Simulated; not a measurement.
Input and command of a calculation (plane waves; scalar-relativistic PAW potentials unless the input names others):

```yaml
crystal:
  lattice:
    - [0.0, 2.7835028501, 2.7835028501]
    - [2.752536811, 0.0309660391, 2.752536811]
    - [2.752536811, 2.752536811, 0.0309660391]
  atoms:
    - { symbol: Ga, position: [0.0, 0.0, 0.0] }
    - { symbol: P, position: [0.75, 0.75, 0.75] }
basis:
  ecutwfc: 420
kpoints:
  mp_grid: { grid: [8, 8, 8] }
hamiltonian:
  xc: pbe
  hubbard: { sites: [{ species: P, l: p, u_eff: -5.0 }] }
scf:
  occupations: { method: gaussian, width: 0.05 }
  max_iter: 50
output:
  forces: true
  eigenvalues: true
  stress: true
```

```bash
dft run input.yaml --threads 1 --pin off --max-ram 2560MiB --backend cpu --events-out ev --progress --plain --runs-dir out
```

Abridged log:
```
Basis set: ecut = 420 eV, 853 PW (Γ), exchange–correlation on 54×54×54 points (8 copies of the dense FFT grid, shifted against one another)
Bands: 13, of which v1, the nominal top of the filled ones, is band 9 counted from 1 (8 counted from 0)
Symmetry: 4 space group operations
k-points: 95 of 512 (time reversal used)
SCF iter   1: F=—  HF=-4543.449425 eV  |F-HF|=—  |Δ(HF+E_count)|=         —  Δρ=4.15e-2  dr2=6.60e-1  ethr=3.10e-3  ⟨swp⟩=6.5  Hψ=7841  notcnv=0
SCF iter   2: F=—  HF=-4543.174138 eV  |F-HF|=—  |Δ(HF+E_count)|=   2.75e-1  Δρ=1.95e-2  dr2=1.24e-1  ethr=3.10e-3  ⟨swp⟩=2.1  Hψ=2485  notcnv=0
SCF iter   3: F=—  HF=-4543.143063 eV  |F-HF|=—  |Δ(HF+E_count)|=   3.11e-2  Δρ=7.37e-3  dr2=1.55e-2  ethr=6.89e-4  ⟨swp⟩=3.6  Hψ=2494  notcnv=0
SCF iter   4: F=—  HF=-4543.137286 eV  |F-HF|=—  |Δ(HF+E_count)|=   5.78e-3  Δρ=2.30e-3  dr2=1.25e-3  ethr=8.62e-5  ⟨swp⟩=2.0  Hψ=2474  notcnv=0
SCF iter   5: F=—  HF=-4543.136159 eV  |F-HF|=—  |Δ(HF+E_count)|=   1.13e-3  Δρ=2.89e-4  dr2=1.66e-5  ethr=6.94e-6  ⟨swp⟩=2.0  Hψ=2352  notcnv=0
SCF iter   6: F=—  HF=-4543.136170 eV  |F-HF|=—  |Δ(HF+E_count)|=   1.12e-5  Δρ=4.39e-5  dr2=5.36e-7  ethr=9.21e-8  ⟨swp⟩=2.9  Hψ=2414  notcnv=0
SCF iter   7: F=-4543.136171 eV  HF=-4543.136171 eV  |F-HF|=8.30e-9  |Δ(HF+E_count)|=   6.94e-7  Δρ=6.37e-6  dr2=1.85e-8  ethr=5.56e-10  ⟨swp⟩=7.0  Hψ=6688  notcnv=0
SCF 1 converged in 7 iterations: F = -4543.136171 eV  dr2 = 1.85e-8
SCF converged after 7 iterations
Free energy (F): -4543.136171 eV
Harris-Foulkes:  -4543.136171 eV  (|F-HF|=8.30e-9)
Internal energy: -4543.136171 eV  (E = F + TS)
E sigma→0 (E₀):  -4543.136171 eV
Fermi energy:    7.658696 eV
--- Forces (eV/Å), atoms counted from 1 ---
  atom   1  Ga    -0.15894469     0.00000000     0.00000000
  atom   2  P      0.15886294     0.00000000     0.00000000
--- Stress (GPa, compression-positive) ---
        0.836790       0.000000       0.000000
        0.000000       0.862539      -1.876477
        0.000000      -1.876477       0.862539
  P = ⅓ Tr σ = 0.8540 GPa (8.540 kbar)
Occupation matrices written to <dir>
```

**Question.** Find the fault.

**Answer.** The fault is an enormous or negative U (hamiltonian.hubbard: not typed → {"sites": [{"species": "P", "l": "p", "u_eff": -5.0}]}, the first being the value of the sound run). Setting it back cures it. The run converged all the same, with an energy at zero smearing 1.8 eV/atom below the reference's (the Hamiltonian itself differs), pressure 0.85 GPa, largest force 0.159 eV/Å, gap on the mesh 1.16 eV, so convergence alone doesn't show that an input is right. A reference run from the same start on usual settings converged with pressure 0.10 GPa, largest force 0.151 eV/Å, gap on the mesh 1.46 eV.

The run took 12 s on 1 thread of Intel(R) Xeon(R) Platinum 8259CL CPU @ 2.50GHz (Skylake/Cascade Lake), with other jobs on the host, peak memory 0.46 GiB.